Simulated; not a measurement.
(001) slab cut from the bulk of Na$_{4}$Br$_{2}$O, I4/mmm (No. 139); the slab's formula is Na3BrO:

```xyz
10
Lattice="4.5564 0.0000 0.0000 0.0000 4.5564 0.0000 0.0000 0.0000 22.5312" Properties=species:S:1:pos:R:3 pbc="T T T"
Na    0.0000    2.2782    7.5000
Na    2.2782    0.0000    7.5000
O     2.2782    2.2782    7.5000
Br    0.0000    0.0000    9.7788
Na    2.2782    2.2782    9.7876
Na    0.0000    0.0000   12.7436
Br    2.2782    2.2782   12.7524
Na    2.2782    0.0000   15.0312
Na    0.0000    2.2782   15.0312
O     0.0000    0.0000   15.0312
```

Level of theory: DFT PBE, scalar-relativistic, plane waves, PAW. Settings: cutoff 420 eV, Γ-centred mesh 6×6×1 on the computed 10-atom cell, Gaussian smearing of 0.05 eV; no spin polarisation. A dipole correction removes the field between periodic images along c.

Q: What forces act on the atoms?

A:
```csv
atom,Fx (eV/Å),Fy (eV/Å),Fz (eV/Å)
Na1,0.000,0.000,-0.119
Na2,0.000,0.000,-0.119
O3,0.000,0.000,0.275
Br4,0.000,0.000,-0.056
Na5,0.000,0.000,-0.002
Na6,0.000,0.000,0.002
Br7,0.000,0.000,0.056
Na8,0.000,0.000,0.119
Na9,0.000,0.000,0.119
O10,0.000,0.000,-0.275
```

Wall time of the runs: PBE single point (10 atoms), 11 s on one thread (processor not recorded); PBE cell relaxation (7 atoms), 25 s on 4 threads of Arm Neoverse V2. This isn't a like-for-like benchmark. Some hosts were shared with other jobs. The program was a development build.
